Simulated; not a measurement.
# La2O3 (P-62m): a series of runs

One crystal, La2O3, is run at these levels: PBE; tasks: band structure.

Everything below comes from runs of the program. Logs are shortened: lines on timing, memory, paths and dates and some standing lists are left out, and cuts for length are marked.

## Step 1: The structure

It takes space group P-62m (No. 189, hexagonal). The conventional cell has a = 6.267 Å, b = 6.267 Å, c = 3.300 Å, α = 90.00°, β = 90.00°, γ = 120.00°. Around La (site symmetry -6) lie 6 O at 2.45 Å. O (site symmetry m2m) is surrounded by 4 La at 2.45 Å.

The cell comes from a database or a generator and needn't be the stable form of this composition.

## Step 2: Band structure, PBE

Contents of input.yaml:

```yaml
crystal:
  lattice:
    - [6.2667802772, 0.0, 0.0]
    - [-3.1333901386, 5.42719092, 0.0]
    - [0.0, 0.0, 3.299766]
  atoms:
    - { symbol: La, position: [0.6666666667, 0.3333333333, 0.5] }
    - { symbol: La, position: [0.3333333333, 0.6666666667, 0.5] }
    - { symbol: O, position: [0.50801399, 0.0, 0.0] }
    - { symbol: O, position: [0.0, 0.50801399, 0.0] }
    - { symbol: O, position: [0.49198601, 0.49198601, 0.0] }
hamiltonian:
  xc: pbe
  pseudopotentials: { kind: paw }
kpoints:
  mp_grid: { grid: [5, 5, 8] }
  band_path:
    path:
      - [[0.0, 0.0, 0.0], [0.5, 0.0, 0.0], [0.3333333333, 0.3333333333, 0.0], [0.0, 0.0, 0.0], [0.0, 0.0, 0.5], [0.5, 0.0, 0.5], [0.3333333333, 0.3333333333, 0.5], [0.0, 0.0, 0.5]]
      - [[0.5, 0.0, 0.5], [0.5, 0.0, 0.0]]
      - [[0.3333333333, 0.3333333333, 0.0], [0.3333333333, 0.3333333333, 0.5]]
    npoints: 14
scf:
  occupations: { method: fermi_dirac, width: 0.05 }
  n_extra_bands: 12
output:
  forces: true
  stress: true
  eigenvalues: true
  fatbands: true
```

Potentials or basis: built-in PAW.

The run is started by

```bash
$ dft run input.yaml --threads 2 --pin off --max-ram 5632MiB --backend cpu --events-out ev --progress --plain --runs-dir out
```

What it wrote:

```text
Warning: RAYON_NUM_THREADS=2 ignored (pool sized by the plan → 2); use --threads N
La: projections on atomic orbitals take those of the free atom [Kr 4d10] 4f0 5s2 5p6 5d1 6s2, of charge +0.00 (hamiltonian.pseudopotentials.projection_atoms); the dataset's partial waves leave at most 1.9e-5 of an orbital's norm unspanned inside its sphere
scf.n_extra_bands = 12 over 20 filled bands (N_el = 40.0): the run solves 32 bands
Engine: dft, aarch64-unknown-linux-gnu
Pseudopotentials: kind: paw
Pseudopotential: La, paw, valence charge 11, recommended cutoff 420 eV (normal), La.paw
Pseudopotential: O, paw, valence charge 6, recommended cutoff 420 eV (normal), O.paw
Functional definition: PBE
  parameter kappa = 0.804
  parameter beta = 0.06672455060314922
  exchange = pbe_x(kappa = kappa, mu = beta*pi^2/3)
  correlation = pbe_c(beta = beta)
Crystal: 5 atoms, lattice volume = 112.228 Å³
Basis set: ecut = 420 eV, 2207 PW (Γ), exchange–correlation on 90×90×48 points (8 copies of the dense FFT grid, shifted against one another)
Bands: 32, of which v1, the nominal top of the filled ones, is band 20 counted from 1 (19 counted from 0)
Symmetry: 12 space group operations
Space group: P-62m (ITA 189), of the structure as read, at distance tolerance 4.8e-5 Å
k-points: 25 of 200 (time reversal used)
Non-local potential: La, projectors of the file, l = 0: 3, l = 1: 2, l = 2: 2, l = 3: 3
Non-local potential: O, projectors of the file, l = 0: 2, l = 1: 2, l = 2: 1
PAW form: soft (Blöchl's): semilocal exchange-correlation on the pseudo side does not see the compensation charge
PAW one-centre angular grid: La, 590 points (default); XC on 64 Gauss nodes
PAW one-centre angular grid: O, 110 points (default); XC on 64 Gauss nodes
Initial density: superposition of atomic densities (neutral atoms: chi_scale 0, normalization atom), corrected by the library's trained network
Initial wavefunctions: pseudopotential atomic-orbital guess
Functional: x = pbe(κ = 0.804, μ = 0.2195149727645171), c = pbe(β = 0.06672455060314922)
SCF iter   1: F=—  HF=-14210.971847 eV  |F-HF|=—  |Δ(HF+E_count)|=         —  Δρ=3.24e-3  dr2=1.17e-2  ethr=1.77e-3  ⟨swp⟩=5.3  Hψ=3279  notcnv=0  defer=1
preconditioner: auto → Resta (q_TF=auto, 2.297 Å⁻¹)  ε∞=3.8  [insulator: Δε(μ)=1.530 eV  Ē_g=12.652 eV  σ=0.050 eV  W_gap=1.00  n_scr=26 (ndim 8)  ℏωp=21.0 eV  f_vac=0.249  D(μ)=0.00/eV (n_scr^D=0)  ε∞_Penn≈3.8]
SCF iter   2: F=—  HF=-14210.976665 eV  |F-HF|=—  |Δ(HF+E_count)|=   4.82e-3  Δρ=1.96e-3  dr2=4.43e-3  ethr=2.92e-5  ⟨swp⟩=2.0  Hψ=1369  notcnv=0  defer=35
SCF iter   3: F=—  HF=-14210.980299 eV  |F-HF|=—  |Δ(HF+E_count)|=   3.63e-3  Δρ=1.07e-3  dr2=1.76e-3  ethr=1.11e-5  ⟨swp⟩=2.0  Hψ=984  notcnv=0  defer=35
SCF iter   4: F=—  HF=-14210.983857 eV  |F-HF|=—  |Δ(HF+E_count)|=   3.56e-3  Δρ=2.14e-4  dr2=1.13e-4  ethr=4.41e-6  ⟨swp⟩=3.6  Hψ=1307  notcnv=0  defer=35
SCF iter   5: F=—  HF=-14210.984279 eV  |F-HF|=—  |Δ(HF+E_count)|=   4.23e-4  Δρ=6.36e-5  dr2=6.76e-6  ethr=2.84e-7  ⟨swp⟩=2.4  Hψ=1012  notcnv=0  defer=35
SCF iter   6: F=—  HF=-14210.984283 eV  |F-HF|=—  |Δ(HF+E_count)|=   4.01e-6  Δρ=1.54e-5  dr2=4.47e-7  ethr=1.69e-8  ⟨swp⟩=2.2  Hψ=1136  notcnv=0  defer=55
SCF iter   7: F=-14210.984283 eV  HF=-14210.984283 eV  |F-HF|=1.01e-8  |Δ(HF+E_count)|=   2.66e-8  Δρ=3.47e-6  dr2=1.92e-8  ethr=2.50e-10  ⟨swp⟩=11.5  Hψ=4447  notcnv=0
SCF 1 converged in 7 iterations: F = -14210.984283 eV  dr2 = 1.92e-8
NSCF: frozen V_eff on 129 k-points
SCF converged after 7 iterations
Free energy (F): -14210.984283 eV
Harris-Foulkes:  -14210.984283 eV  (|F-HF|=1.01e-8)
Internal energy: -14210.984283 eV  (E = F + TS)
E sigma→0 (E₀):  -14210.984283 eV
Fermi energy:    6.906514 eV
--- Per-component energies (eV) ---
  E_band       = -170.115568
  E_kinetic    = 912.930269
  E_local      = -2761.118493  (includes V_loc(G=0)·N_el)
  E_nonlocal   = 336.695886
  E_hartree    = 1079.175832
  E_xc         = -503.296831
  E_vxc        = -581.625743  (∫ρ·V_xc dr)
  E_paw        = -11307.888160  (= ΣΔE_a)
  E_vpaw       = -235.350776  (= ΣTr[D̂ρ^β])
  E_aug_tail   = 0.007181  (compensation charges beyond the density's cutoff)
  E_ewald      = -1967.489967
  E_smearing   = -0.000000  (= −TS)
  E_closure    = -0.000000  (closes the sum)
  Σ components = -14210.984283   (vs F -14210.984283, Δ=0.00e0)
--- Forces (eV/Å), atoms counted from 1 ---
  atom   1  La    -0.00000000     0.00000000     0.00000000
  atom   2  La    -0.00000000    -0.00000000     0.00000000
  atom   3  O     -0.04604138    -0.00000000     0.00000000
  atom   4  O      0.02302069    -0.03987300     0.00000000
  atom   5  O      0.02302069     0.03987300     0.00000000
  max |Σ_I F_I| component: 2.08e-17 eV/Å
--- Stress (GPa, compression-positive) ---
        2.863160      -0.000000       0.000000
        0.000000       2.863160       0.000000
        0.000000       0.000000       0.589258
  P = ⅓ Tr σ = 2.1052 GPa (21.052 kbar)
--- Band table (eV; the first three rows and the last of 25) ---
  k-point 0: bands = ["-24.4073", "-24.1820", "-11.3687", "-11.3687", "-9.7406", "-7.9331", "-7.9331", "-7.2374", "-6.8687", "-6.1727", "-6.1727", "2.8549", "3.8760", "3.8760", "4.1911", "4.1911", "5.1124", "5.1124", "5.4058", "5.6215", "7.6704", "9.5952", "10.0874", "10.0874", "10.8253", "10.8630", "10.8630", "10.8711", "10.9257", "11.1027", "11.1027", "11.1432"]
  k-point 1: bands = ["-24.3607", "-24.1428", "-11.2369", "-11.2369", "-10.2137", "-7.8729", "-7.8729", "-7.2892", "-6.8978", "-6.4287", "-6.4287", "3.4413", "3.9720", "3.9720", "4.2358", "4.2358", "4.8145", "4.8145", "5.2387", "5.4589", "8.0799", "9.8029", "10.1987", "10.1987", "10.7720", "10.8169", "10.8169", "10.8770", "10.9202", "10.9373", "11.0454", "11.0454"]
  k-point 2: bands = ["-24.2447", "-24.0460", "-11.0855", "-10.8588", "-10.8588", "-8.1656", "-7.7217", "-7.7217", "-7.0924", "-7.0924", "-6.3305", "3.8967", "3.8967", "4.2291", "4.2291", "4.4556", "4.6197", "4.6197", "4.6922", "5.5905", "9.0036", "10.1954", "10.4072", "10.4072", "10.6357", "10.6609", "10.7100", "10.7100", "10.8910", "10.9356", "10.9546", "10.9546"]
  k-point 24: bands = ["-24.0053", "-23.9707", "-11.5681", "-11.2380", "-9.9477", "-8.4433", "-8.0646", "-7.8337", "-7.4404", "-7.4101", "-6.8386", "3.3886", "3.9993", "4.1543", "4.1750", "4.3264", "4.4858", "4.5992", "5.4167", "5.4442", "10.4503", "10.4789", "10.4852", "10.5055", "10.6092", "10.6393", "10.7292", "10.8136", "10.8894", "10.9086", "10.9548", "10.9799"]
```

It took 20 s on 2 threads of Arm Neoverse V2, shared host; peak memory 0.49 GiB.

What came out:

- Free energy: -14210.9843 eV
- Pressure: 2.1 GPa
- Largest force: 0.046 eV/Å
- Band gap on the k mesh: 1.53 eV, indirect (least direct gap 2.05 eV)
- Band gap along the path: 1.53 eV, indirect (least direct gap 2.05 eV)

Forces on the atoms (eV/Å):
```
La   0.000  0.000  0.000
La   0.000  0.000  0.000
O   -0.046  0.000  0.000
O    0.023 -0.040  0.000
O    0.023  0.040  0.000
```

Levels at the corners of the path, in eV from the valence-band top:
```tsv
point	band 18	band 19	band 20	band 21	band 22	band 23
Γ	-1.03	-0.73	-0.52	1.53	3.45	3.95
M	-1.19	-1.16	-0.97	2.68	3.49	4.20
K	-1.38	-1.38	-1.01	3.17	3.17	4.14
Γ	-1.03	-0.73	-0.52	1.53	3.45	3.95
A	-1.21	-0.35	0.00	4.22	4.23	4.28
L	-1.41	-0.70	-0.65	4.29	4.30	4.32
H	-1.68	-0.73	-0.73	4.33	4.33	4.37
A	-1.21	-0.35	0.00	4.22	4.23	4.28
L	-1.41	-0.70	-0.65	4.29	4.30	4.32
M	-1.19	-1.16	-0.97	2.68	3.49	4.20
K	-1.38	-1.38	-1.01	3.17	3.17	4.14
H	-1.68	-0.73	-0.73	4.33	4.33	4.37
```

Caveat: the pressure holds a Pulay correction of +0.3 GPa for the finite cutoff; spin-orbit coupling is left out, which moves the levels of the heavy elements. As with any semilocal functional, this PBE gap is likely too small.

## Step 3: Band structure, PBE, spin-orbit coupling, no magnetisation

input.yaml: that of step 2 with these lines changed.

```diff
@@ -13,3 +13,6 @@
   xc: pbe
-  pseudopotentials: { kind: paw }
+  pseudopotentials: { kind: paw_fr }
+magnetization:
+  noncollinear: true
+  spin_orbit: true
 kpoints:
@@ -29,2 +32,2 @@
   eigenvalues: true
-  fatbands: true
+  fatbands: false
```

Potentials or basis: built-in PAW.

The run is started by

```bash
$ dft run input.yaml --threads 2 --pin off --max-ram 5632MiB --backend cpu --events-out ev --progress --plain --runs-dir out
```

Run time: 84 s. Hardware: 2 threads of Arm Neoverse V2, shared host; peak memory 1 GiB.

It converged, with:

| Property | Result |
| --- | --- |
| Free energy | -14221.6193 eV |
| Pressure | 2.1 GPa |
| Largest force | 0.046 eV/Å |
| Band gap on the k mesh | 1.51 eV, indirect (least direct gap 2.02 eV) |
| Band gap along the path | 1.51 eV, indirect (least direct gap 2.02 eV) |

Forces in eV/Å, atoms in the order of the input:
```
La   0.000  0.000  0.000
La   0.000  0.000  0.000
O   -0.046  0.000  0.000
O    0.023 -0.040  0.000
O    0.023  0.040  0.000
```

Stress tensor (GPa, compression positive):
```
2.84 0.00 0.00
0.00 2.84 0.00
0.00 0.00 0.57
```

Levels at the corners of the path, in eV from the valence-band top:
| point | band 36 | band 37 | band 38 | band 39 | band 40 | band 41 | band 42 | band 43 | band 44 | band 45 |
| --- | --- | --- | --- | --- | --- | --- | --- | --- | --- | --- |
| Γ | -0.98 | -0.76 | -0.76 | -0.52 | -0.52 | 1.51 | 1.51 | 3.44 | 3.44 | 3.93 |
| M | -1.22 | -1.20 | -1.20 | -0.97 | -0.97 | 2.66 | 2.66 | 3.47 | 3.47 | 4.19 |
| K | -1.40 | -1.38 | -1.38 | -1.02 | -1.02 | 3.14 | 3.14 | 3.16 | 3.16 | 4.12 |
| Γ | -0.98 | -0.76 | -0.76 | -0.52 | -0.52 | 1.51 | 1.51 | 3.44 | 3.44 | 3.93 |
| A | -1.23 | -0.37 | -0.37 | 0.00 | 0.00 | 4.20 | 4.20 | 4.21 | 4.21 | 4.25 |
| L | -1.44 | -0.73 | -0.73 | -0.66 | -0.66 | 4.25 | 4.25 | 4.29 | 4.29 | 4.30 |
| H | -1.65 | -0.76 | -0.76 | -0.74 | -0.74 | 4.30 | 4.30 | 4.31 | 4.31 | 4.33 |
| A | -1.23 | -0.37 | -0.37 | 0.00 | 0.00 | 4.20 | 4.20 | 4.21 | 4.21 | 4.25 |
| L | -1.44 | -0.73 | -0.73 | -0.66 | -0.66 | 4.25 | 4.25 | 4.29 | 4.29 | 4.30 |
| M | -1.22 | -1.20 | -1.20 | -0.97 | -0.97 | 2.66 | 2.66 | 3.47 | 3.47 | 4.19 |
| K | -1.40 | -1.38 | -1.38 | -1.02 | -1.02 | 3.14 | 3.14 | 3.16 | 3.16 | 4.12 |
| H | -1.65 | -0.76 | -0.76 | -0.74 | -0.74 | 4.30 | 4.30 | 4.31 | 4.31 | 4.33 |

Caveat: the pressure holds a Pulay correction of +0.3 GPa for the finite cutoff.
